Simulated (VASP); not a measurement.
# Relaxation with set parts of the cell free: what a shortcut costs

The shortcut: cell relaxed without constraints, so the vacuum is free to shrink. The error is the difference from a run with the tightest settings of the same material, so other plain settings of the shortcut have their share in it. Wanted: in-plane lengths a, b within 0.2 %.

| Material | Functional | In-plane lengths a, b: error | Worst error over its tolerance |
|---|---|---|---|
| WSe₂ (sheet) | PBE | 27 % | 134 |
| Ge (sheet) | PBE | 0.13 % | 0.65 |
| P (sheet) | RPBE | 0.43 % | 2.1 |
| BN (sheet) | PBE | 0.0051 % | 0.025 |
| HfS₂ (sheet) | PBE+D3(BJ) | 0.035 % | 0.18 |
| CaO (sheet) | PBE | 0.021 % | 0.11 |
| TaS₂ (sheet) | PBE+D3(BJ) | 1.4 % | 6.8 |
| C (sheet) | PBE | 0.046 % | 0.23 |
| MgI₂ (sheet) | PBE | 0.025 % | 0.13 |
| SnS₂ (sheet) | PBE | 0.089 % | 0.44 |

3 of the 10 shortcut inputs miss the tolerance; the largest miss is WSe₂ (sheet), at 134 times it.

## A tuned input: WSe₂ (sheet), relaxation with set parts of the cell free

PBE, constrained relaxation; PAW potentials Se, W_sv (PBE set).

INCAR.step1:
```
SYSTEM = WSe2
PREC = Accurate ; ENCUT = 300
EDIFF = 1E-7 ; ISMEAR = 1
SIGMA = 0.1 ; LREAL = .False.
LASPH = .True. ; NELM = 100
ALGO = Normal ; LWAVE = .False.
LCHARG = .False. ; IBRION = 2
NSW = 50 ; ISIF = 3
EDIFFG = -0.05 ; POTIM = 0.5
LATTICE_CONSTRAINTS = .TRUE. .TRUE. .FALSE. ; ISYM = 0
KPAR = 2
```

INCAR.step3:
```
SYSTEM = WSe2
PREC = Accurate ; ENCUT = 300
EDIFF = 1E-7 ; ISMEAR = 1
SIGMA = 0.1 ; LREAL = .False.
LASPH = .True. ; NELM = 100
ALGO = Normal ; LWAVE = .False.
LCHARG = .False. ; NSW = 0
ISIF = 2 ; ISYM = 0
KPAR = 2
```

KPOINTS:
```
Automatic mesh
0
Gamma
  4 4 1
  0 0 0
```

POSCAR.step1:
```
WSe2
1.0
   -1.6970900000     -2.9394460000      0.0000000000
    3.3941810000      0.0000000000      0.0000000000
    0.0000000000      0.0000000000     11.3613400000
Se W
2 1
Direct
   -0.0004190000      0.0056460000      0.6479450400
   -0.0010900000     -0.0061320000      0.3520873500
    0.3348420000      0.6671520000      0.4999676200
```

POSCAR.step3:
```
WSe2
1.0
   -1.6606730014     -2.8733215754      0.0000000000
    3.3207345249      0.0003535650      0.0000000000
    0.0000000000      0.0000000000     11.3613400000
Se W
2 1
Direct
    0.9998708741      0.0003278089      0.6478901418
    0.9998340038      0.9995822343      0.3521209631
    0.3336281221      0.6667559568      0.4999889051
```

Commands (each step's output is kept before the next begins):
```
cat potpaw_PBE.64/Se/POTCAR potpaw_PBE.64/W_sv/POTCAR > POTCAR
cp INCAR.step1 INCAR
cp POSCAR.step1 POSCAR
mpirun -np 4 vasp_std > vasp.out
cp CONTCAR POSCAR
mpirun -np 4 vasp_std > vasp.out
# POSCAR: the CONTCAR of the step before
cp INCAR.step3 INCAR
cp POSCAR.step3 POSCAR
mpirun -np 4 vasp_std > vasp.out
```

Wall time of the runs: RPBE relaxation (4 atoms), 18 min on 4 MPI ranks; PBE relaxation (7 runs, 2 to 4 atoms), 19 to 87 min each on 4 to 8 MPI ranks; PBE+D3(BJ) relaxation (2 runs, 3 atoms), 41 to 61 min each on 4 MPI ranks. They ran on various AMD EPYC and Intel Xeon processors. Each time covers all that its run computed. The hosts were shared, so the times are rough.
